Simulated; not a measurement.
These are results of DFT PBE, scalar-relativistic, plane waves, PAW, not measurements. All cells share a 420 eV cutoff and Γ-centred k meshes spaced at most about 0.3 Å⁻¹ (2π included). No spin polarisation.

These are static total energies at zero pressure.

Question: Order these relaxed structures of NaH by energy, lowest first, with the energy over the lowest of them.
1. Space group P6_3/mmc (No. 194), hexagonal, a = 3.327 Å, c = 11.930 Å. Around Na on a site of symmetry -6m2 lie 6 H at 2.45 Å; around Na on a site of symmetry -3m lie 6 H at 2.41 Å; H is surrounded by 6 Na at 2.41–2.45 Å.
2. Space group Fm-3m (No. 225), cubic, a = 4.832 Å. Na is surrounded by 6 H at 2.42 Å; H has 6 Na at 2.42 Å.
3. Space group R-3m (No. 166), trigonal, a = 3.366 Å, c = 26.082 Å. Na on a site of symmetry -3m has 6 H at 2.44 Å; around Na on a site of symmetry 3m lie 6 H at 2.40–2.44 Å; H on a site of symmetry -3m is surrounded by 6 Na at 2.40 Å; around H on a site of symmetry 3m lie 6 Na at 2.44 Å.

Answer: 2 (0 meV/atom), 3 (30 meV/atom), 1 (64 meV/atom). Forms: cell 2 rock salt type, Fm-3m; cell 3 R-3m; cell 1 P6_3/mmc. Counting H atoms around Na (those within 1.25 times the shortest such distance or 1.15 times the sum of covalent radii): cell 2 has Na 6; cell 3 has Na 6; cell 1 has Na 6. Origin: cell 1 and cell 3, invented; cell 2, reached from a cell as deposited in COD, among other starts. Shaken at random and relaxed again, cell 1 came back. Shaken at random and relaxed again, cell 2 came back. Shaken at random and relaxed again, cell 3 came back.

With hydrogen, zero-point motion can shift such differences by 10 meV/atom or more. Cells without such a test can be saddle points. Some structure types and database cells were kept out of the candidates from the start, so a known form may be missing.
